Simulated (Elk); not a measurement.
Compton profiles of MgPd (Pm-3m)

```yaml
crystal:
  lattice:
    - [3.16000, 0.00000, 0.00000]
    - [0.00000, 3.16000, 0.00000]
    - [0.00000, 0.00000, 3.16000]
  atoms:
    - { symbol: Mg, position: [0.00000, 0.00000, 0.00000] }
    - { symbol: Pd, position: [0.50000, 0.50000, 0.50000] }
```

Computed, not measured; unless marked otherwise by LDA, all-electron APW+lo in Elk 11.2.3 with local patches, scalar-relativistic. k mesh 8×8×8, Fermi-Dirac smearing of 0.027 eV, RKmax 7.5. Cell and positions are as listed in the database, not relaxed.

The momentum density of the 28 electrons in bands (cores left out) is summed up to 8 bohr⁻¹ and integrated over planes: J(p) = ∬ ρ(p) d²p⊥, in electrons a cell per bohr⁻¹, impulse approximation, no correlation correction.

(1) What are the directional profiles (Cartesian directions)?

(2) How many electrons have |p| along the first direction under 4 bohr⁻¹?

## Answers

(1) 

```tsv
p (bohr⁻¹)	J[100]	J[110]	J[111]
0.00	9.033	8.988	9.197
0.25	8.659	8.758	8.666
0.50	7.740	7.706	7.713
0.75	6.450	6.413	6.430
1.00	5.563	5.472	5.449
1.25	4.541	4.508	4.501
1.50	3.581	3.594	3.634
1.75	2.737	2.849	2.833
2.00	2.220	2.196	2.159
2.25	1.716	1.663	1.670
2.50	1.282	1.274	1.281
2.75	0.919	0.959	0.976
3.00	0.719	0.721	0.727
3.25	0.563	0.560	0.547
3.50	0.439	0.436	0.431
3.75	0.346	0.344	0.349
4.00	0.276	0.280	0.282
```

(2) Twice the area under J[100] is 26.06 (the cutoff trims the planes, and the coarse grid in p adds an error of a per cent or so) of 28; the rest lies at higher momentum, in the tails that orthogonality to the cores and any tightly bound shells give, or beyond the cutoff.

Limits of these numbers: this read-out of Elk was held against a second program or published values on a few crystals only; momentum cutoff trims the tails of tight shells; anisotropy of a metal carries mesh noise.

Timing: the Elk run behind this (2 atoms in its input, one SCF iteration) took 34 s of wall time on one thread of Arm Neoverse V2. The command was `OMP_NUM_THREADS=1 elk`. The host was shared, so the time is rough.
